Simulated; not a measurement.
Input, command and steps of a relaxation.

```yaml
crystal:
  lattice:
    - [5.4735681181, 0.0, 0.0]
    - [0.0, 5.4735681181, 0.0]
    - [0.0, 0.0, 5.4735681181]
  atoms:
    - { symbol: Cs, position: [0.0, 0.0, 0.0] }
    - { symbol: Hg, position: [0.5, 0.5, 0.5] }
    - { symbol: Br, position: [0.0, 0.5, 0.5] }
    - { symbol: Br, position: [0.5, 0.0, 0.5] }
    - { symbol: Br, position: [0.5, 0.5, 0.0] }
basis:
  ecutwfc: 420
kpoints:
  mp_grid: { grid: [8, 8, 8] }
hamiltonian:
  xc: pbe
scf:
  occupations: { method: gaussian, width: 0.1 }
output:
  forces: true
  stress: true
  eigenvalues: true
relax:
  adjacent_minimum: "off"
  f_tol: 0.01
  max_steps: 60
  cell: { stress_tol: 0.1 }
```

```bash
dft run input.yaml --threads 1 --pin off --max-ram 2560MiB --backend cpu --events-out ev --progress --plain --runs-dir out
```

The calculation used DFT PBE, scalar-relativistic, plane waves, PAW.

Of 5 frames 5 are shown, positions in Å and forces in eV/Å; the SCF threshold varies from step to step. Steps run on the plane waves of an earlier cell, with a Pulay correction in the pressure. The basis is chosen afresh for the last frame, the zero of the energies, and at times for earlier ones too; energy and pressure step there, also at an unchanged geometry.

```xyz
5
Lattice="5.4736 0.0000 0.0000 0.0000 5.4736 0.0000 0.0000 0.0000 5.4736" Properties=species:S:1:pos:R:3:forces:R:3 pbc="T T T" step=1 free_energy_over_end_meV_per_atom=34.54 pressure_GPa=3.30
Cs    0.0000    0.0000    0.0000    0.0000    0.0000    0.0000
Hg    2.7368    2.7368    2.7368    0.0000    0.0000    0.0000
Br    0.0000    2.7368    2.7368    0.0000    0.0000    0.0000
Br    2.7368    0.0000    2.7368    0.0000    0.0000    0.0000
Br    2.7368    2.7368    0.0000    0.0000    0.0000    0.0000
5
Lattice="5.6235 0.0000 0.0000 0.0000 5.6235 0.0000 0.0000 0.0000 5.6235" Properties=species:S:1:pos:R:3:forces:R:3 pbc="T T T" step=2 free_energy_over_end_meV_per_atom=2.18 pressure_GPa=0.68
Cs    0.0000    0.0000    0.0000    0.0000    0.0000    0.0000
Hg    2.8117    2.8117    2.8117    0.0000    0.0000    0.0000
Br    0.0000    2.8117    2.8117    0.0000    0.0000    0.0000
Br    2.8117    0.0000    2.8117    0.0000    0.0000    0.0000
Br    2.8117    2.8117    0.0000    0.0000    0.0000    0.0000
5
Lattice="5.6649 0.0000 0.0000 0.0000 5.6649 0.0000 0.0000 0.0000 5.6649" Properties=species:S:1:pos:R:3:forces:R:3 pbc="T T T" step=3 free_energy_over_end_meV_per_atom=0.29 pressure_GPa=0.13
Cs    0.0000    0.0000    0.0000    0.0000    0.0000    0.0000
Hg    2.8325    2.8325    2.8325    0.0000    0.0000    0.0000
Br    0.0000    2.8325    2.8325    0.0000    0.0000    0.0000
Br    2.8325    0.0000    2.8325    0.0000    0.0000    0.0000
Br    2.8325    2.8325    0.0000    0.0000    0.0000    0.0000
5
Lattice="5.6755 0.0000 0.0000 0.0000 5.6755 0.0000 0.0000 0.0000 5.6755" Properties=species:S:1:pos:R:3:forces:R:3 pbc="T T T" step=4 free_energy_over_end_meV_per_atom=0.23 pressure_GPa=0.00
Cs    0.0000    0.0000    0.0000    0.0000    0.0000    0.0000
Hg    2.8377    2.8377    2.8377    0.0000    0.0000    0.0000
Br    0.0000    2.8377    2.8377    0.0000    0.0000    0.0000
Br    2.8377    0.0000    2.8377    0.0000    0.0000    0.0000
Br    2.8377    2.8377    0.0000    0.0000    0.0000    0.0000
5
Lattice="5.6755 0.0000 0.0000 0.0000 5.6755 0.0000 0.0000 0.0000 5.6755" Properties=species:S:1:pos:R:3:forces:R:3 pbc="T T T" step=5 free_energy_over_end_meV_per_atom=0.00 pressure_GPa=-0.01
Cs    0.0000    0.0000    0.0000    0.0000    0.0000    0.0000
Hg    2.8377    2.8377    2.8377    0.0000    0.0000    0.0000
Br    0.0000    2.8377    2.8377    0.0000    0.0000    0.0000
Br    2.8377    0.0000    2.8377    0.0000    0.0000    0.0000
Br    2.8377    2.8377    0.0000    0.0000    0.0000    0.0000
```

It took 56 s on 1 thread of Intel(R) Xeon(R) Platinum 8488C (Sapphire Rapids) (shared host), peak memory 0.56 GiB.

Spin–orbit coupling is left out, which can shift energies with elements as heavy as these.